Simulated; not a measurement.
# YCu: what changed settings do

All trials start from this input:

```yaml
crystal:
  lattice:
    - [3.45811539, 0.0, 0.0]
    - [0.0, 3.45811539, 0.0]
    - [0.0, 0.0, 3.45811539]
  atoms:
    - { symbol: "Y", position: [0.0, 0.0, 0.0] }
    - { symbol: Cu, position: [0.5, 0.5, 0.5] }
basis:
  ecutwfc: 420
kpoints:
  mp_grid: { grid: [4, 4, 4] }
hamiltonian:
  xc: pbe
scf:
  occupations: { method: gaussian, width: 0.1 }
output:
  forces: true
  stress: true
  eigenvalues: true
```

Command:

```bash
dft run input.yaml --threads 1 --pin off --max-ram 1331MiB --backend cpu --events-out ev --progress --plain --runs-dir out
```

The run converges in 7 SCF iterations on 10 irreducible k-points: pressure 0.56 GPa, no gap.

Settings here are deliberately varied, not converged. Each trial's input is given as a difference from the reference's; energies are extrapolated to zero smearing where there is one, and pressure is positive in compression. Charged cells sit in a uniform background, and their pressures hang on that convention.

Question: Trial 1:

```diff
+total_charge: -0.5
 basis:
-  ecutwfc: 420
+  ecutwfc: 200
 scf:
-  occupations: { method: gaussian, width: 0.1 }
+  occupations: { method: gaussian }
```

How does this run end?

Answer: The run converges in 11 SCF iterations on 10 irreducible k-points: pressure -5.08 GPa (with the neutralising background of the charged cell) (unreliable at so low a cutoff), no gap. It warns that the cutoff lies under the recommended one, 420 eV for these potentials.

Question: Trial 2:

```diff
+total_charge: -1
 scf:
+  max_iter: 40
```

How does this run end?

Answer: The run converges in 10 SCF iterations on 10 irreducible k-points: pressure -15.82 GPa (with the neutralising background of the charged cell), no gap.

Question: Trial 3:

```diff
 crystal:
   atoms:
-    - { symbol: "Y", position: [0.0, 0.0, 0.0] }
-    - { symbol: Cu, position: [0.5, 0.5, 0.5] }
+    - { symbol: "Y", position: [0.0, 0.0, 0.0], spin: 0.1 }
+    - { symbol: Cu, position: [0.5, 0.5, 0.5], spin: -0.1 }
 scf:
-  occupations: { method: gaussian, width: 0.1 }
+  occupations: { method: cold }
+  lower_state_search: "off"
 output:
+  populations: true
+magnetization:
+  spin_polarized: true
```

How does this run end?

Answer: The run converges in 19 SCF iterations on 10 irreducible k-points: energy 2.14 meV per atom above the reference, pressure 0.42 GPa, no gap, cell moment 0.00 μB. It warns that the starting moments were lost; that the state wasn't tested for a lower one.

Question: Trial 4:

```diff
 scf:
+  mixing: { ndim: 0 }
+  initial_density: { chi_scale: 0, normalization: atom }
+  max_iter: 64
```

How does this run end?

Answer: The program refuses the input:

```text
Error: invalid value for `scf.mixing.ndim`: must be ≥ 1; got 0
```

Question: Trial 5:

```diff
 kpoints:
-  mp_grid: { grid: [4, 4, 4] }
+  mp_grid: { grid: [2, 2, 2], shift: [0.25, 0.25, 0.25] }
 hamiltonian:
-  xc: pbe
+  xc: pw92
+  dispersion: none
 scf:
+  n_extra_bands: 30
+  algorithm: density_mixing
+  max_iter: 71
```

What does the program give?

Answer: The run converges in 6 SCF iterations on 4 irreducible k-points: pressure -5.03 GPa, no gap. It warns that the mesh lowers the symmetry.

Question: Trial 6:

```diff
 kpoints:
-  mp_grid: { grid: [4, 4, 4] }
+  mp_grid: { grid: [2, 2, 2] }
 hamiltonian:
+  hubbard: { sites: [{ species: Cu, l: d, u_eff: 3.4 }] }
+  dispersion: ts
 scf:
+  max_iter: 52
+relax:
+  adjacent_minimum: "off"
+  f_tol: 0.006
+  max_steps: 30
+magnetization:
+  spin_polarized: true
+  noncollinear: true
```

How does this run end?

Answer: The program refuses the input:

```text
Error: YAML parse error: error: line 16 column 15: hamiltonian.dispersion: `ts` is not `none`, `rvv10`, `d3bj`, `d3bjatm`, `d4` or a map `{method: …, s8: …, a1: …, a2_bohr: …}` (numbers without units, a2 in bohr) or `{method: …, functional: …}`
```

Next try, with these keys changed back:

```diff
 hamiltonian:
-  dispersion: ts
```

The program refuses the input:

```text
Error: inconsistent input (magnetization.noncollinear, magnetization.spin_polarized): are mutually exclusive — non-collinear runs carry the full vector magnetisation; drop spin_polarized
```

Next try, with these keys changed back:

```diff
-magnetization:
-  spin_polarized: true
-  noncollinear: true
```

The relaxation ends after 1 step and 11 SCF iterations, 0.00 meV per atom in free energy under its start, at 20.68 Å³/atom: pressure -2.05 GPa, no gap. It warns that the count of filled bands differs between k-points; that the SCF threshold is loose for the stress. Under a U the state reached may not be the lowest.